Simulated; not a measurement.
## LuHg: relaxation of cell and atoms with PBEsol

The system is LuHg.

```
Hg Lu
1.0
     3.60700    0.00000    0.00000
     0.00000    3.60700    0.00000
     0.00000    0.00000    3.60700
Hg Lu
1 1
Direct
  0.00000 0.00000 0.00000
  0.50000 0.50000 0.50000
```

```json
{"Program": "unnamed code", "Task": "relaxation of cell and atoms", "Functional": "PBEsol", "Potentials or basis": "built-in PAW", "Cutoff": "420 eV (not typed: the program's choice for these potentials)", "k mesh": "7 × 7 × 7", "Occupations": "fermi-dirac, width 0.05 eV", "Spin": "no spin polarisation", "Target pressure": "20 GPa", "Target pressure (GPa)": "20"}
```

```
Relaxed volume                                         : 19.53 Å³/atom
Relaxed cell                                           : a = 3.393 Å, b = 3.393 Å, c = 3.393 Å, α = 90.00°, β = 90.00°, γ = 90.00°
Space group after relaxing (to 0.05 Å)                 : Pm-3m (No. 221)
Energy change on relaxing (the enthalpy is what falls) : +187.8 meV/atom
Ionic steps                                            : 6
Pressure after relaxing                                : 20.0 GPa
Band gap on the k mesh                                 : none (metal or under the smearing width)
```

Step by step:
```tsv
step	energy change (eV)	largest force (eV/Å)	volume (Å³)
1	0.0000	0.0000	46.93
2	0.2290	0.0000	40.39
3	0.4281	0.0000	38.63
4	0.3710	0.0000	39.07
5	0.3734	0.0000	39.05
6	0.3755	0.0000	39.05
```

Final structure:
```cif
data_structure
_symmetry_space_group_name_H-M 'P 1'
_symmetry_Int_Tables_number 1
_cell_length_a 3.3927
_cell_length_b 3.3927
_cell_length_c 3.3927
_cell_angle_alpha 90.000
_cell_angle_beta 90.000
_cell_angle_gamma 90.000
_cell_volume 39.05
loop_
_atom_site_label
_atom_site_type_symbol
_atom_site_fract_x
_atom_site_fract_y
_atom_site_fract_z
_atom_site_occupancy
Hg1 Hg 0.00000 0.00000 0.00000 1
Lu1 Lu 0.50000 0.50000 0.50000 1
```

Levels at points of the mesh, in eV from the Fermi level:
| k point | band 19 | band 20 | band 21 | band 22 | band 23 | band 24 | band 25 | band 26 |
| --- | --- | --- | --- | --- | --- | --- | --- | --- |
| (0.00, 0.00, 0.00) | -5.13 | -5.13 | -5.11 | 0.47 | 0.47 | 5.31 | 5.31 | 5.31 |

It took 7.9 s on 2 threads of Arm Neoverse V1, with other jobs on the host, peak memory 0.34 GiB.

Caveat: the volume moved by over 15 %; the plane-wave basis is chosen anew once the cell has moved, so the energies of steps on either side of that aren't comparable; the PAW data sets come from PBE, with cores solved anew for the run's functional, which leaves a small shift of forces and pressure. The run has no spin-orbit coupling, so splittings on Hg, Lu are missing.
